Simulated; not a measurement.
Runs of the program on HfTe2. The structure is trigonal, space group P-3m1 (No. 164). The conventional cell has a = 3.992 Å, b = 3.992 Å, c = 7.032 Å, α = 90.00°, β = 90.00°, γ = 120.00°. Hf (site symmetry -3m) has 6 Te at 2.90 Å as nearest neighbours. Te (site symmetry 3m) has 3 Hf at 2.90 Å as nearest neighbours. The cell is a database's computed one.

```csv
task,level,potentials or basis,spin,U,cell,k mesh,cutoff (eV),smearing,start of the occupations,double counting,hubbard projectors,scf n extra bands,moments locked,basis error allowed,other keys,gap on the mesh (eV),pressure (GPa),largest force (eV/Å)
elastic constants,r2SCAN+D3(BJ)+U,"all-electron LAPW, point nuclei",off,Hf d U = 3.5 eV,as given,-,266,fermi-dirac 0.1 eV,auto,fll,ortho-atomic,-,-,0.001 eV/atom,-,0.57,1.5,-
density of states,rPW86-PBE+rVV10,all-electron PAW datasets made for the crystal,off,-,volume scaled by 0.96,-,380,fermi-dirac 0.05 eV,-,-,-,-,-,-,-,none,(b),0.99
atomic charges,BLYP,"all-electron LAPW, scalar-relativistic","collinear, ferromagnetic start, moments held on the sites",-,as given,-,226,tetrahedron,-,-,-,16,"each atom's moment, at its start value",0.002 eV/atom,scf.n_extra_bands = 16,none,-,(a)
relaxation of the atoms,r2SCAN+rVV10,all-electron PAW datasets made for the crystal,off,-,atoms relaxed from: atoms moved at random,6 × 6 × 3,-,cold 0.1 eV,-,-,-,-,-,-,basis.xc_grid = 4,-,-0.8,-
single point,RPBE+D3(BJ)+U,"all-electron LAPW, relativistic spinors","SOC, no magnetisation",Hf d U = 5.3 eV,volume scaled by 0.92,6 × 6 × 3,244,fermi-dirac 0.1 eV,auto,fll,atomic,-,-,0.002 eV/atom,-,none,-4.3,0.62
```

Task: Estimate the missing entries.

Result: (a) 0.47; (b) 4.4.

Caveats: U is the effective U less J, on atomic orbitals that reach past the spheres (some runs); the U is typed as a test and isn't derived for this compound (some runs); a metal's response needs a denser mesh (some runs); spin-orbit coupling is left out, which moves the levels of the heavy elements (some runs); the dispersion damping was fitted for another functional or another form of the correction (some runs); the program warned that the printed levels may be off, so bands, gaps and densities of states are rough (some runs); the SCF stop doesn't bound the stress (some runs).

A k mesh can miss the band edges, and rows without SOC leave out spin-orbit coupling on Hf, Te.

A gap of «none» marks a metal or a gap under the smearing width.

The runs don't all hold the same shells in valence.

Runs at the PBE level aren't shown here.

Run times: 5 timed runs behind this (inputs of 3 atoms) took 9.5 s to 14 min of wall time each (median 62 s), on 2 threads of various AMD EPYC and Intel Xeon processors. For example: RPBE+D3(BJ)+U single point with spin-orbit coupling, 62 s; r2SCAN+D3(BJ)+U elastic-constant run, 14 min. Launch command of the longest: `dft run input.yaml --threads 2 --pin off --max-ram 5120MiB --backend cpu --events-out ev --progress --plain --runs-dir out`. This isn't a like-for-like benchmark. The hosts were shared with other jobs. The program was a development build.
